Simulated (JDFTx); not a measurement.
# Cu (Fm-3m) in JDFTx: further runs

One crystal, Cu, is run at these levels: LDA; tasks: equation of state.

Everything below comes from runs of JDFTx 1.7.0 (patched build). Logs are shortened: lines on timing, memory, paths and dates and some standing lists are left out, and cuts for length are marked. The log counts tension as positive stress, the text compression.

### 1 The structure

It takes space group Fm-3m (No. 225, cubic). Conventional cell: a = 3.615 Å, b = 3.615 Å, c = 3.615 Å, α = 90.00°, β = 90.00°, γ = 90.00°. Around Cu (site symmetry m-3m) lie 12 Cu at 2.56 Å.

### 2 Equation of state, LDA, 11.10 Å³/atom (volume scaled by 0.94)

Contents of Cu.in:

```
lattice Face-Centered Cubic 6.6919053014
coords-type Lattice
ion Cu     0.0000000000     0.0000000000     0.0000000000 1

ion-species pseudo/Cu.upf
elec-cutoff 42
elec-ex-corr lda-PW
kpoint-folding 13 13 13
elec-smearing Fermi 0.0018374661
elec-n-bands 15
electronic-SCF nIterations 100 energyDiffThreshold 1e-09
electronic-minimize nIterations 30 energyDiffThreshold 1e-7
forces-output-coords Cartesian

dump-name run.$VAR
dump End Ecomponents EigStats BandEigs Kpoints Forces Stress ElecDensity Dtot KEdensity
```

Potentials or basis: PseudoDojo-SR-LDA-0.4.1-standard with smoothed tails.

Launch:

```bash
$ jdftx -c 1 -i Cu.in -o Cu.out
```

Standard output:

```text
*************** JDFTx 1.7.0 (patched build) ***************

Input parsed successfully to the following command list (including defaults):
[... the input with its defaults ...]

---------- Setting up symmetries ----------

Found 48 point-group symmetries of the bravais lattice
Found 48 space-group symmetries with basis
Applied RMS atom displacement 0 bohrs to make symmetries exact.

---------- Initializing the Grid ----------
R =
[            0      3.34595      3.34595  ]
[      3.34595            0      3.34595  ]
[      3.34595      3.34595            0  ]
unit cell volume = 74.9186
G =
[  -0.938923   0.938923   0.938923  ]
[   0.938923  -0.938923   0.938923  ]
[   0.938923   0.938923  -0.938923  ]
Minimum fftbox size, Smin = [  28  28  28  ]
Chosen fftbox size, S = [  28  28  28  ]

---------- Exchange Correlation functional ----------
Initalized Slater LDA exchange.
Initalized Perdew-Wang LDA correlation.

---------- Setting up pseudopotentials ----------
Width of ionic core gaussian charges (only for fluid interactions / plotting) set to 0

Reading pseudopotential file 'pseudo/Cu.upf':
  'Cu' pseudopotential, 'SLA  PW   NOGX NOGC' functional
  Generated using ONCVPSP code by D. R. Hamann
  19 valence electrons, 4 orbitals, 6 projectors, 1001 radial grid points, with lMax = 2
    3S    l: 0   occupation:  2.0   eigenvalue: -4.194949
    3P    l: 1   occupation:  6.0   eigenvalue: -2.647131
    3D    l: 2   occupation: 10.0   eigenvalue: -0.195667
    4S    l: 0   occupation:  1.0   eigenvalue: -0.178540
  Core radius for overlap checks: 1.70 bohrs.

Initialized 1 species with 1 total atoms.

Folded 1 k-points by 13x13x13 to 2197 k-points.

---------- Setting up k-points, bands, fillings ----------
Reduced to 84 k-points under symmetry.
Computing the number of bands and number of electrons
Calculating initial fillings.
nElectrons:  19.000000   nBands: 15   nStates: 84

----- Setting up reduced wavefunction bases (one per k-point) -----
average nbasis = 974.323 , ideal nbasis = 973.996

---------- Setting up ewald sum ----------
Optimum gaussian width for ewald sums = 1.705776 bohr.
Real space sum over 2197 unit cells with max indices [  6  6  6  ]
Reciprocal space sum over 2197 terms with max indices [  6  6  6  ]

---------- Allocating electronic variables ----------
Initializing wave functions:  linear combination of atomic orbitals
Note: number of bands (15) exceeds available atomic orbitals (10)
Cu pseudo-atom occupations:   s ( 2 1 )  p ( 6 )  d ( 10 )
	FillingsUpdate:  mu: +0.629823235  nElectrons: 19.000000
LCAOMinimize: Iter:   0  F: -185.4818744787616538  |grad|_K:  4.576e-03  alpha:  1.000e+00
	FillingsUpdate:  mu: +0.700342342  nElectrons: 19.000000
LCAOMinimize: Iter:   1  F: -185.5450526059145488  |grad|_K:  9.884e-04  alpha:  4.483e-01  linmin:  3.241e-01  cgtest: -1.122e+00
LCAOMinimize: 	Bad step direction: g.d > 0.
[... 11 lines of inner loops ...]
LCAOMinimize: Iter:   6  F: -185.5487584066156330  |grad|_K:  3.013e-08  alpha:  1.093e+00  linmin:  5.699e-02  cgtest: -1.258e-01
	FillingsUpdate:  mu: +0.681029437  nElectrons: 19.000000
LCAOMinimize: Iter:   7  F: -185.5487584066190152  |grad|_K:  1.268e-08  alpha:  4.150e-01  linmin:  1.525e-01  cgtest:  2.246e-01
LCAOMinimize: Converged (|Delta F|<1.000000e-06 for 2 iters).

-------- Electronic minimization -----------
Will mix electronic density at each iteration.
	FillingsUpdate:  mu: +0.681029437  nElectrons: 19.000000
	FillingsUpdate:  mu: +0.676511788  nElectrons: 19.000000
SCF: Cycle:  0   F: -185.558858837018050   dF: -1.010e-02   |Residual|: 5.691e-02   |deigs|: 3.919e-01
	FillingsUpdate:  mu: +0.684636499  nElectrons: 19.000000
SCF: Cycle:  1   F: -185.560443433351537   dF: -1.585e-03   |Residual|: 1.711e-02   |deigs|: 1.789e-02
	FillingsUpdate:  mu: +0.682058824  nElectrons: 19.000000
SCF: Cycle:  2   F: -185.560653783939443   dF: -2.104e-04   |Residual|: 6.719e-03   |deigs|: 4.519e-03
	FillingsUpdate:  mu: +0.682179990  nElectrons: 19.000000
SCF: Cycle:  3   F: -185.560658429148646   dF: -4.645e-06   |Residual|: 6.931e-04   |deigs|: 6.089e-04
	FillingsUpdate:  mu: +0.682118223  nElectrons: 19.000000
SCF: Cycle:  4   F: -185.560658572995067   dF: -1.438e-07   |Residual|: 2.683e-04   |deigs|: 3.152e-04
	FillingsUpdate:  mu: +0.682150807  nElectrons: 19.000000
SCF: Cycle:  5   F: -185.560658627617130   dF: -5.462e-08   |Residual|: 6.243e-05   |deigs|: 2.175e-04
	FillingsUpdate:  mu: +0.682145014  nElectrons: 19.000000
SCF: Cycle:  6   F: -185.560658633030442   dF: -5.413e-09   |Residual|: 1.244e-05   |deigs|: 1.196e-04
	FillingsUpdate:  mu: +0.682142205  nElectrons: 19.000000
SCF: Cycle:  7   F: -185.560658633506421   dF: -4.760e-10   |Residual|: 1.351e-05   |deigs|: 7.748e-05
	FillingsUpdate:  mu: +0.682144065  nElectrons: 19.000000
SCF: Cycle:  8   F: -185.560658633771340   dF: -2.649e-10   |Residual|: 4.639e-06   |deigs|: 1.392e-04
SCF: Converged (|Delta E|<1.000000e-09 for 2 iters).

Setting wave functions to eigenvectors of Hamiltonian

# Stress tensor in Cartesian coordinates [Eh/a0^3]:
[  0.000199019            0            0  ]
[            0  0.000199019            0  ]
[            0            0  0.000199019  ]

# Ionic positions in lattice coordinates:
ion Cu   0.000000000000000   0.000000000000000   0.000000000000000 1

# Forces in Cartesian coordinates:
force Cu  -0.000000000000000   0.000000000000000  -0.000000000000000 1

# Energy components:
   Eewald =     -123.6669628609968612
       EH =       54.6350726662419248
     Eloc =     -150.6722460960259014
      Enl =      -33.5336038511725434
      Exc =      -23.0441370612246672
 Exc_core =        3.9016562949163252
       KE =       86.8196604199166870
-------------------------------------
     Etot =     -185.5605604883450326
       TS =        0.0000981454263156
-------------------------------------
        F =     -185.5606586337713395

IonicMinimize: Iter:   0  F: -185.560658633771340  |grad|_K:  0.000e+00
IonicMinimize: Converged (|grad|_K<1.000000e-04).

#--- Lowdin population analysis ---
# oxidation-state Cu +0.166

Dumping 'run.eigStats' ...
	eMin: -3.438026 at state 0 ( [ +0.000000 +0.000000 +0.000000 ] spin 0 )
	HOMO: +0.675643 at state 32 ( [ +0.000000 +0.230769 +0.461538 ] spin 0 )
	mu  : +0.682144
	LUMO: +0.682387 at state 39 ( [ +0.000000 +0.307692 +0.461538 ] spin 0 )
	eMax: +1.936554 at state 42 ( [ +0.000000 +0.307692 -0.307692 ] spin 0 )
	HOMO-LUMO gap: +0.006744
	Optical gap  : +0.065063 at state 39 ( [ +0.000000 +0.307692 +0.461538 ] spin 0 )
Done!
[note: the HOMO, LUMO and gaps printed at the end count levels as full or empty at half filling, so they show a gap where a level is partly filled]
```

Run time: 42 s. Hardware: 1 thread of Arm Neoverse V1, shared host; peak memory 0.07 GiB.

What came out:

- Free energy: -5049.3628 eV
- Band gap on the k mesh: none (metal or under the smearing width)

Caveat: the cutoff is too short for stress, so the log's stress isn't used.

### 3 Equation of state, LDA, 11.34 Å³/atom (volume scaled by 0.96)

Cu.in: that of step 2 with these lines changed.

```diff
@@ -1,2 +1,2 @@
-lattice Face-Centered Cubic 6.6919053014
+lattice Face-Centered Cubic 6.7390329476
 coords-type Lattice
@@ -15,2 +15,2 @@
 dump-name run.$VAR
-dump End Ecomponents EigStats BandEigs Kpoints Forces Stress ElecDensity Dtot KEdensity
+dump End Ecomponents EigStats BandEigs Kpoints Forces Stress
```

Potentials or basis: PseudoDojo-SR-LDA-0.4.1-standard with smoothed tails.

Launch:

```bash
$ jdftx -c 1 -i Cu.in -o Cu.out
```

Run time: 41 s. Hardware: 1 thread of Arm Neoverse V1, shared host; peak memory 0.08 GiB.

It converged, with:

| Quantity | Value |
| --- | --- |
| Free energy | -5049.3543 eV |
| Band gap on the k mesh | none (metal or under the smearing width) |

Caveat: the cutoff is too short for stress, so the log's stress isn't used.

### 4 Equation of state, LDA, 11.57 Å³/atom (volume scaled by 0.98)

Cu.in: that of step 3 with these lines changed.

```diff
@@ -1,2 +1,2 @@
-lattice Face-Centered Cubic 6.7390329476
+lattice Face-Centered Cubic 6.7855105058
 coords-type Lattice
```

Launch:

```bash
$ jdftx -c 1 -i Cu.in -o Cu.out
```

Wall time 39 s (1 thread of Arm Neoverse V1, shared host); peak memory 0.08 GiB.

The run converged. Its results:

| Property | Result |
| --- | --- |
| Free energy | -5049.3411 eV |
| Band gap on the k mesh | none (metal or under the smearing width) |

Caveat: the cutoff is too short for stress, so the log's stress isn't used.

### 5 Equation of state, LDA, 11.81 Å³/atom

Cu.in: that of step 4 with these lines changed.

```diff
@@ -1,2 +1,2 @@
-lattice Face-Centered Cubic 6.7855105058
+lattice Face-Centered Cubic 6.8313599405
 coords-type Lattice
```

Launch:

```bash
$ jdftx -c 1 -i Cu.in -o Cu.out
```

Wall time 38 s (1 thread of Arm Neoverse V1, shared host); peak memory 0.08 GiB.

It converged, with:

```yaml
Free_energy: -5049.3238 eV
Band_gap_on_the_k_mesh: none (metal or under the smearing width)
```

Caveat: the cutoff is too short for stress, so the log's stress isn't used.

### 6 Equation of state, LDA, 12.05 Å³/atom (volume scaled by 1.02)

Cu.in: that of step 5 with these lines changed.

```diff
@@ -1,2 +1,2 @@
-lattice Face-Centered Cubic 6.8313599405
+lattice Face-Centered Cubic 6.8766020532
 coords-type Lattice
```

Potentials or basis: PseudoDojo-SR-LDA-0.4.1-standard with smoothed tails.

Launch:

```bash
$ jdftx -c 1 -i Cu.in -o Cu.out
```

Run time: 39 s. Hardware: 1 thread of Arm Neoverse V1, shared host; peak memory 0.08 GiB.

The run converged. Its results:

```yaml
Free_energy: -5049.3027 eV
Band_gap_on_the_k_mesh: none (metal or under the smearing width)
```

Caveat: the cutoff is too short for stress, so the log's stress isn't used.

### 7 Equation of state, LDA, 12.28 Å³/atom (volume scaled by 1.04)

Cu.in: that of step 6 with these lines changed.

```diff
@@ -1,2 +1,2 @@
-lattice Face-Centered Cubic 6.8766020532
+lattice Face-Centered Cubic 6.9212565646
 coords-type Lattice
```

Launch:

```bash
$ jdftx -c 1 -i Cu.in -o Cu.out
```

Wall time 39 s (1 thread of Arm Neoverse V1, shared host); peak memory 0.08 GiB.

It converged, with:

* Free energy: -5049.2785 eV
* Band gap on the k mesh: none (metal or under the smearing width)

Caveat: the cutoff is too short for stress, so the log's stress isn't used.

### 8 Equation of state, LDA, 12.52 Å³/atom (volume scaled by 1.06)

Cu.in: that of step 7 with these lines changed.

```diff
@@ -1,2 +1,2 @@
-lattice Face-Centered Cubic 6.9212565646
+lattice Face-Centered Cubic 6.9653421898
 coords-type Lattice
```

Launch:

```bash
$ jdftx -c 1 -i Cu.in -o Cu.out
```

Run time: 41 s. Hardware: 1 thread of Arm Neoverse V1, shared host; peak memory 0.08 GiB.

It converged, with:

```
Free energy            : -5049.2514 eV
Band gap on the k mesh : none (metal or under the smearing width)
```

Caveat: the cutoff is too short for stress, so the log's stress isn't used.

### 9 Equation of state, LDA

Potentials or basis: PseudoDojo-SR-LDA-0.4.1-standard with smoothed tails.

No new run: the results of the series are fitted here.

Results:

```yaml
Equilibrium_volume: "10.86 Å³/atom (rough: see the caveat)"
Bulk_modulus: 191 GPa (rough)
```

Energy against volume, from the lowest point:
| volume (Å³/atom) | energy (meV/atom) |
| --- | --- |
| 11.102 | 0.00 |
| 11.338 | 8.49 |
| 11.574 | 21.63 |
| 11.810 | 38.99 |
| 12.047 | 60.04 |
| 12.283 | 84.30 |
| 12.519 | 111.38 |

Caveat: the minimum lies near or beyond the end of the volumes run.
